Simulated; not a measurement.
## Relaxed lattice of Ga$_{2}$AsP against the functional

Method: plane-wave DFT with PAW (420 eV, 500 eV for r²SCAN). Each run relaxes cell and atoms to zero pressure from this start:

```
CELL_PARAMETERS angstrom
1.96511 1.13456 6.41726
-1.96511 1.13456 6.41726
0.00000 -2.26911 6.41726
ATOMIC_POSITIONS crystal
Ga 0.99756 0.99756 0.99756
Ga 0.50249 0.50249 0.50249
P 0.62502 0.62502 0.62502
As 0.12493 0.12493 0.12493
```

The Γ-centred k-mesh is 12×12×12. The occupation rule is Gaussian smearing, 0.02 eV and the spin treatment is unpolarised.

Lengths are those of the conventional cell, space group R3m.

```json
{"functional": "LDA", "a (Å)": "3.886", "c (Å)": "19.049", "volume (Å³/atom)": "20.76", "gap on mesh (eV)": "1.03"}
{"functional": "PBEsol", "a (Å)": "3.922", "c (Å)": "19.226", "volume (Å³/atom)": "21.34", "gap on mesh (eV)": "0.96"}
{"functional": "PBE", "a (Å)": "3.976", "c (Å)": "19.494", "volume (Å³/atom)": "22.24", "gap on mesh (eV)": "0.73"}
{"functional": "r2SCAN", "a (Å)": "3.929", "c (Å)": "19.264", "volume (Å³/atom)": "21.46", "gap on mesh (eV)": "1.46"}
```

Cost: 4 runs of about 29 core-minutes in all, on Intel Xeon Processor @ 2.50GHz (Skylake/Cascade Lake) (shared hosts).